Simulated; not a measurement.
CoS: from the end of a run back to its start

System: CoS, an experimental structure (space group P6_3/mmc); the cell holds 4 atoms. Source: COD entry 1011037; the sample's temperature and pressure aren't taken into account, and it need not be the stable phase.

```xyz
4
Lattice="3.3770 0.0000 0.0000 -1.6885 2.9246 0.0000 0.0000 0.0000 5.1500" Properties=species:S:1:pos:R:3 pbc="T T T"
Co    0.0000    0.0000    0.0000
Co    0.0000    0.0000    2.5750
S     0.0000    1.9497    1.2875
S     1.6885    0.9749    3.8625
```

Atoms are numbered from 1 in the order listed.

These are results of DFT, r2SCAN, PAW, plane waves, scalar-relativistic in a development build ahead of 0.2.0, not measurements.

```yaml
plane_wave_cutoff: 500 eV
k_point_mesh: 7×7×4 (Γ-centred)
occupations: Gaussian smearing, 0.03 eV
```

The total moment includes the space between the atomic spheres.

r2SCAN tends to overstate moments and magnetic energies in itinerant metals.

The mesh is too coarse to rank close states of a metal with certainty: differences of some tens of meV/atom may change, at times in sign.

“Plain SCF” means no search for lower states.

One run gave this history:

```tsv
iteration	Harris–Foulkes energy + 12076 (eV)	largest residual (eV)	M (μB)	absolute moment (μB)
1	0.1409	1.26e+01	2.19	2.37
2	-0.1252	2.04e+01	1.88	1.99
3	0.5629	1.06e+00	2.18	2.54
4	0.4825	9.98e-01	2.00	2.50
5	0.2711	5.69e-01	2.00	2.50
6	0.2574	1.65e-01	1.93	2.45
8	0.1350	7.91e-02	1.86	2.42
11	0.0528	8.96e-03	1.72	2.30
15	0.0520	3.47e-04	1.69	2.23
18	0.0516	3.68e-05	1.71	2.20
21	0.0514	1.57e-05	1.71	2.18
25	0.0511	9.93e-06	1.71	2.10
28	0.0510	3.01e-06	1.70	2.08
31	0.0510	6.61e-06	1.70	2.06
35	0.0509	8.87e-06	1.69	2.02
38	0.0509	3.24e-06	1.69	2.01
42	0.0509	2.24e-08	1.68	1.99
45	0.0509	2.38e-08	1.68	1.99
```

It ended magnetic with very unequal moments on like atoms, site moments Co1 -0.03, Co2 1.60 μB, total 1.68 μB per cell, no gap on the k-mesh.

Task: These set-ups ended in different states. Which one gave the run above?
A. a moment on one site alone, plain SCF [Co2 3.00 μB]
B. parallel moments scaled by 0.03, plain SCF [Co1 0.09, Co2 0.09 μB]
C. usual moments times 0.65, signs ++, plain SCF [Co1 1.95, Co2 1.95 μB]
D. opposed moments +-, plain SCF [Co1 3.00, Co2 -3.00 μB]

Result: A. The others ended as follows, with energies against this run: “opposed moments +-, plain SCF” antiferromagnetic, +3.7 meV/atom; “parallel moments scaled by 0.03, plain SCF” ferromagnetic, +20.2 meV/atom; “usual moments times 0.65, signs ++, plain SCF” ferromagnetic, -38.3 meV/atom.

Run times: 4 timed runs behind this (inputs of 4 atoms) took 5.8 s to 14 min of wall time each, on 2 threads (processor not recorded).
